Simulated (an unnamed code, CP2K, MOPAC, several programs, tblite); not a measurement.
**Many methods on one cell: K2MgF4 (I4/mmm)**

K2MgF4 (I4/mmm) from a database structure, relaxed with r2SCAN in the unnamed code, was computed with several methods. It is tetragonal, I4/mmm (No. 139); a = 3.959 Å, c = 13.124 Å in the conventional setting, 14.69 Å³ an atom. K has 9 F at 2.63–2.80 Å; Mg has 6 F at 1.98–2.00 Å; F has 2 Mg at 1.98 Å and 4 K at 2.77 Å; F has 1 Mg at 2.00 Å and 5 K at 2.63–2.80 Å. No spin polarisation and no zero-point or thermal motion.

```cif
data_structure
_symmetry_space_group_name_H-M 'I4/mmm'
_symmetry_Int_Tables_number 139
_cell_length_a 3.9589
_cell_length_b 3.9589
_cell_length_c 13.1243
_cell_angle_alpha 90.000
_cell_angle_beta 90.000
_cell_angle_gamma 90.000
_cell_volume 205.69
loop_
_atom_site_label
_atom_site_type_symbol
_atom_site_symmetry_multiplicity
_atom_site_Wyckoff_symbol
_atom_site_fract_x
_atom_site_fract_y
_atom_site_fract_z
_atom_site_occupancy
K1 K 4 e 0.50000 0.50000 0.14758 1
Mg1 Mg 2 a 0.00000 0.00000 0.00000 1
F1 F 4 c 0.00000 0.50000 0.00000 1
F2 F 4 e 0.50000 0.50000 0.34779 1
```

Gaps and times are for a single point on this cell; volume and bulk modulus come from each method's own relaxation or energy curve at fixed shape, which is too stiff where a cell has free coordinates or axes. Times are rough, from shared hosts (Arm Neoverse V1), and each method has its own mesh and cell size. A double dagger marks a value from a curve with shape and coordinates held. GFN1-xTB (tblite): levels, charges or heat of formation failed a check of plausibility, so no values are given. PM6 (MOPAC), PM7 (MOPAC), GFN1-xTB (tblite) treat a cluster of cells at its zone centre, which samples few k points: where these miss a band edge, the gap comes out too large for that reason alone. Gaps from k meshes are read at a limited set of points (mesh, symmetry points, PBE's band edges), so each method's own least gap may be somewhat smaller. xTB and the PM methods were fitted mostly to molecules, and can miss a solid's gap by electronvolts. Minimal bases can be far off for gaps. d marks a direct gap, i an indirect one (no mark: not told apart), a dash a value that wasn't computed or didn't pass its checks.

| method | kind | gap (eV) | own volume (Å³/atom) | bulk modulus (GPa) | atoms computed | processor time |
| --- | --- | --- | --- | --- | --- | --- |
| light PBE (260 eV, its own mesh) | light plane-wave | 6.79 i | – | – | 7 | 2.1 s |
| PM6 (MOPAC) | semi-empirical | 7.45 | – | – | 126 | – |
| GFN1-xTB (tblite) | tight binding | – | – | – | 126 | – |
| PM7 (MOPAC) | semi-empirical | 6.79 | – | – | 126 | – |
| PBE | semilocal | 6.74 i | 15.54 | 51‡ | 7 | 23 s |
| r2SCAN | semilocal | 7.50 i | 14.69 | 60‡ | 7 | 51 s |
| PBE/SZV (CP2K) | small basis | 4.16 i | – | – | 7 | – |
| PBE/DZVP (CP2K) | small basis | 6.80 i | 15.98‡ | 47‡ | 7 | – |

Against r2SCAN (7.50 eV) the nearest gap at the points sampled is that of PM6 (MOPAC) (-0.05 eV) and the farthest that of PBE/SZV (CP2K) (-3.34 eV). r2SCAN is only a yardstick of convenience: semilocal gaps usually lie below measured ones, which GLLB-SC and hybrids aim to mend.

Volumes against r2SCAN's: PBE +5.8 %.

Runs without a result: GFN2-xTB (tblite) (single point), GLLB-SC (GPAW) (single point).
